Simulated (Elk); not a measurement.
Core levels of CrN

```
Cr N
1.0
     0.00000    2.07200    2.07200
     2.07200    0.00000    2.07200
     2.07200    2.07200    0.00000
Cr N
1 1
Direct
  0.00000 0.00000 0.00000
  0.50000 0.50000 0.50000
```

Atoms are numbered in the order listed.

Conventional cell: a = 4.144 Å, b = 4.144 Å, c = 4.144 Å, α = 90.00°, β = 90.00°, γ = 90.00°. Around Cr (atom 1) lie 6 N at 2.07 Å. N (atom 2) has 6 Cr at 2.07 Å as nearest neighbours.

The cell comes from COD entry 1010974, which wasn't checked; take it as a given geometry.

Runs of this kind can end on a higher state of the open shell or of the magnetic order, so this needn't be the ground state of the method.

Theory: Elk 11.2.3 with local patches, DFT, PBE, all-electron APW+lo, Dirac cores, scalar-relativistic bands.

The runs use a Γ-centred 12×12×12 k mesh, Fermi–Dirac smearing of 0.0544 eV, R·Kmax = 8 on the mean sphere radius, lmax = 10, spin-polarised from start moments Cr1 up, ending with a cell moment of 2.44 μB; no run of a second program bears this one out, and levels, gaps and moments can depend on Elk's basis and start.

Levels are Kohn–Sham eigenvalues in eV below the Fermi level. Cores are solved by the Dirac equation on point nuclei, without Breit or QED terms; the bands are scalar-relativistic. These are initial-state values: measured binding energies are usually larger (except deep s levels of the heaviest atoms), while splittings and shifts carry over better.

Cr1 (sphere radius 2.05 bohr, 21.97 e inside): 1s 5877.7, 2s 665.43, 2p1/2 564.71, 2p3/2 556.06
N2 (sphere radius 1.53 bohr, 5.75 e inside): 1s 377.35

Task: What are the spin–orbit splittings of the core shells of Cr1?

Result: 2p 8.7 eV.

Time and hardware: the Elk run behind this (2 atoms in its input) took 2.5 min of wall time on one thread (processor not recorded).
